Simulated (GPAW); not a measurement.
The system is CoO.

```
CELL_PARAMETERS angstrom
0.00000 2.13150 2.13150
2.13150 0.00000 2.13150
2.13150 2.13150 0.00000
ATOMIC_POSITIONS crystal
Co 0.00000 0.00000 0.00000
O 0.50000 0.50000 0.50000
```

- Program: GPAW 26.7.0
- Task: relaxation of cell and atoms
- Functional: LDA
- Potentials or basis: the program's PAW data sets (release 1.2.1) made for this functional
- Cutoff: 800 eV
- Basis: pw
- k mesh: 8 × 8 × 8
- Occupations: fermi-dirac, width 0.05 eV
- Spin: collinear spin, ferromagnetic start
- Starting moments: [2.0, 0.0] μB

At the start: pressure -18.7 GPa; volume 9.68 Å³/atom.

How do energy, volume and symmetry change on relaxing?

Over 5 steps the energy falls by 70.8 meV/atom and the volume is 8.44 Å³/atom (-12.8 %); space group Fm-3m (No. 225, to 0.05 Å); moment 1.98 μB per cell.

The path:
| step | energy change (eV) | largest force (eV/Å) | pressure (GPa) | volume (Å³) |
| --- | --- | --- | --- | --- |
| 1 | 0.0000 | 0.0000 | -18.71 | 19.37 |
| 2 | -0.0486 | 0.0000 | -15.09 | 18.90 |
| 3 | -0.1359 | 0.0000 | -4.93 | 17.29 |
| 4 | -0.1381 | 0.0000 | 3.25 | 16.64 |
| 5 | -0.1416 | 0.0000 | 0.04 | 16.89 |

Final structure:
```cif
data_structure
_symmetry_space_group_name_H-M 'P 1'
_symmetry_Int_Tables_number 1
_cell_length_a 2.8798
_cell_length_b 2.8798
_cell_length_c 2.8798
_cell_angle_alpha 60.000
_cell_angle_beta 60.000
_cell_angle_gamma 60.000
_cell_volume 16.89
loop_
_atom_site_label
_atom_site_type_symbol
_atom_site_fract_x
_atom_site_fract_y
_atom_site_fract_z
_atom_site_occupancy
Co1 Co 0.00000 0.00000 0.00000 1
O1 O 0.50000 0.50000 0.50000 1
```

Caveat: each step starts from the last one's moments, so a moment once lost doesn't come back; the real-space grid changes only in steps as the cell moves; a cell with one magnetic atom can't hold antiferromagnetic order, which such compounds often take.

The LDA cell relaxation behind this (2 atoms in its input) needed 1.7 min of wall time on one thread of Arm Neoverse V1. The host was shared with other jobs.
